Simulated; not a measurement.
Simulated. Plane-wave DFT: an element X is put into a periodic supercell of the crystal below and the atoms relax. X is one of the candidates, and is told by the neutral defect's formation energy over the elements (uncorrected), its moments where the run had spin, and its relaxed neighbours, eight at most.

```
cell
1.0
     0.0000    2.1070    2.1070
     2.1070    0.0000    2.1070
     2.1070    2.1070    0.0000
Mg O
1 1
Direct
  0.0000 0.0000 0.0000
  0.5000 0.5000 0.5000
```

- host atoms in supercell: 32
- functional: PBEsol
- wave cutoff: 420 eV
- k mesh: 2, 2, 2
- k shift: 0.5, 0.5, 0.5 mesh steps
- gaussian smearing: 0.02 eV
- start displacement: 0 angstrom
- electrons started on: no chosen atoms
- candidate elements: Na, Ti, Sr, Y, Zr, Pb
- found formation energy: 7.194 eV
- found largest move from host sites: 0.196 angstrom

```csv
supercell vector,supercell times a (host cell vectors),supercell times b (host cell vectors),supercell times c (host cell vectors)
A,1,-3,1
B,1,1,1
C,-3,1,1
```

```tsv
change element	change kind	change place a (host cell vectors)	change place b (host cell vectors)	change place c (host cell vectors)
X	on Mg	1	0	1
```

| found neighbour element | found neighbour distance (angstrom) |
| --- | --- |
| O | 2.303 |
| O | 2.303 |
| O | 2.303 |
| O | 2.303 |
| O | 2.303 |
| O | 2.303 |

**Question.** Which element is X?

**Answer.** Pb.

Caveats: the atoms kept the symmetry of the start, so a distorted state could lie lower; the supercell is small.

Time and hardware: 4 timed runs behind this (inputs of 2 to 32 atoms) took 0.61 to 8 s of wall time each, on 8 threads of Arm Neoverse V1. Among them: PBEsol cell relaxation (2 atoms), 1.6 s; PBEsol single point (32 atoms), 2.3 s; PBEsol relaxation (32 atoms), 8 s. This isn't a like-for-like benchmark. The machines were shared, and the program was a development build.
